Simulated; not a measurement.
The system is CoCl2.

```xyz
3
Lattice="3.5400 0.0000 0.0000 -1.7700 3.0657 0.0000 0.0000 0.0000 5.9725" Properties=species:S:1:pos:R:3 pbc="T T T"
Co    0.0000    0.0000    0.0000
Cl    0.0000    2.0438    1.3244
Cl    1.7700    1.0219    4.6481
```

The cell comes from a database or a generator and needn't be the stable form of this composition.

Base run:

| Property | Result |
| --- | --- |
| Program | unnamed code |
| Functional | r2SCAN |
| Potentials or basis | built-in PAW |
| Cutoff | 500 eV (not typed: the program's choice for these potentials) |
| k mesh | 9 × 9 × 5 |
| Occupations | fermi-dirac, width 0.05 eV |
| Spin | collinear spin, ferromagnetic start |
| Starting moments | [2.0, 0.0, 0.0] μB |

Its results: band gap on the k mesh 1.54 eV, indirect (least direct gap 1.61 eV); pressure 0.1 GPa; net moment 3.00 μB per cell; site moments Co +2.61; Cl +0.14 μB; largest force 0.009 eV/Å.

Question: The run is repeated on the same cell with these changes: hubbard terms from none to Co d U = 5 eV; hubbard projectors from none to ortho-atomic (the default). What comes out?

Answer: Band gap on the k mesh 4.39 eV, indirect (least direct gap 4.40 eV); pressure 2.8 GPa; net moment 3.00 μB per cell; site moments Co +2.73; Cl +0.08 μB; largest force 0.312 eV/Å.

The U term pushes filled and empty states of the shell apart.

Caveats: the magnetic or orbital state may not be the lowest; odd divisions of the mesh miss points on the zone boundary, where band edges often lie, so the gap on the mesh can be too wide; a cell with one magnetic atom can't hold antiferromagnetic order, which such compounds often take; the PAW data sets come from PBE, with cores solved anew for the run's functional, which leaves a small shift of forces and pressure; the density of states is complete only up to the lowest level of the last band computed.

A k mesh can miss the band edges.

Cost: of two timed runs behind this (inputs of 3 atoms), the shorter needed 66 s of wall time and the longer 1.9 min, on 2 threads of Arm Neoverse V1. Launch command: `dft run input.yaml --threads 2 --pin off --max-ram 5632MiB --backend cpu --events-out ev --progress --plain --runs-dir out`. The hosts were shared, and the program was a development build.
